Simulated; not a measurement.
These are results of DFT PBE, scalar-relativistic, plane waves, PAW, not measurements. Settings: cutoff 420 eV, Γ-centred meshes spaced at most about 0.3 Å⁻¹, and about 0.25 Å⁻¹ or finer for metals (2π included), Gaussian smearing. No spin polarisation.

Each guess is relaxed in cell and atoms at zero pressure, on a coarse mesh first where it starts far from rest and then on a converged one. The steps can't lower the symmetry of the start, but it can rise. Energies are static (0 K, no zero-point motion).

Two unrelaxed guesses for La3AlN:

A.

```
La Al N
1.0
     5.79986    0.00000    0.00000
    -2.89993    5.02283    0.00000
     0.00000    0.00000    4.01971
La Al N
3 1 1
Direct
  0.82547 0.17453 0.87061
  0.82547 0.65094 0.87061
  0.34906 0.17453 0.87061
  0.00000 0.00000 0.19941
  0.00000 0.00000 0.89193
```

B.

```
La Al N
1.0
     3.98358    0.00000    0.00000
    -1.99179    3.44989    0.00000
     0.00000    0.00000    8.84110
La Al N
3 1 1
Direct
  0.33333 0.66667 0.26692
  0.33333 0.66667 0.73308
  0.00000 0.00000 0.00000
  0.66667 0.33333 0.50000
  0.33333 0.66667 0.50000
```

Question: Which guess leads to the lower structure, and by how much?

Answer: B ends lower, by 0.40 eV/atom. A: P3m1 at 23.4 Å³/atom → P-6m2 at 46.0 Å³/atom; B: P-6m2 at 24.3 Å³/atom → P-6m2 at 25.8 Å³/atom. Counting Al or La atoms around N (for each partner element, those within 1.25 times its shortest distance or 1.15 times the sum of covalent radii, where it is the nearest in units of that sum or under 1.3; a plus sign parts groups by distance over the sum of covalent radii), the end of A has N 3+2 and the end of B has N 2+3. End of A. Conventional cell: a = 8.125 Å, c = 4.025 Å. La has 1 N at 2.31 Å, 2 Al at 3.06 Å and 6 La at 4.00–4.13 Å; Al has 2 N at 2.01 Å and 6 La at 3.06 Å; N is surrounded by 2 Al at 2.01 Å and 3 La at 2.31 Å. End of B. Conventional cell: a = 3.544 Å, c = 11.875 Å. La on a site of symmetry 3m has 1 N at 2.51 Å, 3 Al at 3.24 Å, 6 La at 3.54 Å and 3 La at 3.99 Å; around Al lie 3 N at 2.05 Å and 6 La at 3.24 Å; N has 3 Al at 2.05 Å and 2 La at 2.51 Å; 1 more site not described.

Ends held by symmetry can be saddle points. Neither end is the lowest form computed: that has the antiperovskite type, space group Pm-3m (No. 221), is reached from a Materials Project cell and lies 0.43 eV/atom below the better end. A magnetic state wasn't ruled out in cells without spin, among them P-6m2 at 25.8 Å³/atom, P-6m2 at 46.0 Å³/atom. Some candidate types were left out of the draw beforehand, so a known form may be missing.
